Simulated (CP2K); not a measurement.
Runs of CP2K 2026.2 on LaC2. Symmetry: I4/mmm, No. 139, tetragonal system. The conventional cell has a = 3.934 Å, b = 3.934 Å, c = 6.572 Å, α = 90.00°, β = 90.00°, γ = 90.00°. La (site symmetry 4/mmm) has 10 C at 2.65 to 2.85 Å as nearest neighbours. C (site symmetry 4mm) has 1 C at 1.27 Å as nearest neighbours. 

```csv
task,level,potentials or basis,cell,smearing,EPS_DEFAULT,NGRIDS,points a segment of the path (NPOINTS),bands added on the path,CUTOFF of the grids,gap on the mesh (eV),pressure (GPa),largest force (eV/Å)
band structure,TASK,"POTENTIAL_UZH La GTH-SCAN-q11, C GTH-SCAN-q4; TZVP-MOLOPT-SR-GTH, TZVP-MOLOPT-SCAN-GTH basis",as given,fermi-dirac 0.0259 eV,1.0E-10,5,8,2,675 Ry,none,7.9,0.54
band structure,r2SCAN,"POTENTIAL_UZH La GTH-SCAN-q11, C GTH-SCAN-q4; TZVP-MOLOPT-SR-GTH, TZVP-MOLOPT-SCAN-GTH basis",as given,fermi-dirac 0.0259 eV,1.0E-9,5,6,4,675 Ry,none,0.4,0.81
band structure,SCAN,"POTENTIAL_UZH La GTH-SCAN-q11, C GTH-SCAN-q4; TZVP-MOLOPT-SR-GTH, TZVP-MOLOPT-SCAN-GTH basis",as given,fermi-dirac 0.01 eV,1.0E-9,5,10,4,675 Ry,none,(b),(c)
single point,PBEsol,"GTH_POTENTIALS La GTH-PBE-q11; POTENTIAL_UZH C GTH-PBE-q4; TZVP-MOLOPT-SR-GTH, TZVP-MOLOPT-PBE-GTH basis",as given,fermi-dirac 0.05 eV,1.0E-10,4,-,-,450 Ry,none,(a),1.60
single point,PBEsol,"GTH_POTENTIALS La GTH-PBE-q11; POTENTIAL_UZH C GTH-PBE-q4; TZVP-MOLOPT-SR-GTH, TZVP-MOLOPT-PBE-GTH basis","atoms moved at random, drawn with an rms of 0.05 Å",fermi-dirac 0.05 eV,1.0E-10,5,-,-,450 Ry,none,-0.3,0.78
```

Alike in all rows: no spin polarisation; k mesh 10 × 10 × 10.

Problem. Fill in the values left out.

Solution. (a) 0.7; (b) 0.0; (c) 0.70.

Caveats: the basis of atomic orbitals isn't converged, which shifts pressures, moduli and gaps; the potentials were made for another functional, which shifts forces and pressure (some runs); spin-orbit coupling is left out, which moves the levels of the heavy elements (some runs).

A k mesh can miss the band edges, and the runs leave out spin-orbit coupling on La.

A gap of «none» marks a metal or a gap under the smearing width.

Wall times with 3 atoms in the input: PBEsol single point (2 runs), 3.6 to 4.3 min each; r2SCAN band structure, 5.2 min; TASK band structure, 6.7 min; SCAN band structure, 7 min. They ran on one thread of Intel Xeon 6975P-C (Granite Rapids). Launch command of the longest: `OMP_NUM_THREADS=1 cp2k.psmp -i lac2_bands.inp -o lac2_bands.out`. This isn't a like-for-like benchmark. The hosts were shared with other jobs, which can slow a run.
